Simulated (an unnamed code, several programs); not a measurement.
Cs2PdCl4 (started from an entry of an open crystallographic database), relaxed with r2SCAN in the unnamed code (plane waves, PAW): space group P4/mmm (No. 123), tetragonal; a = 7.515 Å, c = 4.657 Å in the conventional setting, 37.57 Å³ an atom. Cs has 8 Cl at 3.55 Å; Pd has 4 Cl at 2.32 Å; Cl has 1 Pd at 2.32 Å and 4 Cs at 3.55 Å. The cell was then scaled with its shape and fractional coordinates held, which makes it stiffer than a relaxed compression. Calculated for a static, non-magnetic cell.

| V (Å³/atom) | E (meV/atom) |
| --- | --- |
| 35.319 | 12.78 |
| 37.574 | 0.00 |
| 38.701 | 2.31 |
| 39.828 | 9.16 |

(1) Pass a cubic E = c₀ + c₁u + c₂u² + c₃u³, with u = V − 37.855 Å³, through these points.

(2) Where is the minimum, and what bulk modulus follows?

(3) Predict the energy and the pressure at the withheld volume, 36.447 Å³.

Answers

(1) c₀ = 0.10, c₁ = +0.944, c₂ = 2.066, c₃ = -0.1097 (meV and Å³).

(2) dE/du = 0 at u = -0.224, so V₀ = 37.63 Å³. B = V₀ d²E/dV² = 37.63 × (2c₂ + 6c₃u) = 37.63 × 4.279 = 161 meV/Å³, and 1 meV/Å³ is 0.16022 GPa: 26 GPa. A third-order Birch-Murnaghan fit to all five points gives 37.62 Å³ and 26 GPa.

(3) With u = -1.408: E ≈ 3.17 meV and P = −dE/dV ≈ +0.89 GPa. The run gives 3.13 meV and, from its stress, +0.88 GPa.

Run times: 5 of the runs behind this (r2SCAN single point; inputs of 7 atoms) took 15 to 17 s of wall time each (median 16 s), on 2 threads of Arm Neoverse V2. Launch command: `dft run input.yaml --threads 2 --pin off --max-ram 3686MiB --backend cpu --events-out ev --progress --plain --runs-dir out`. The hosts were shared, and the unnamed code was a development build.
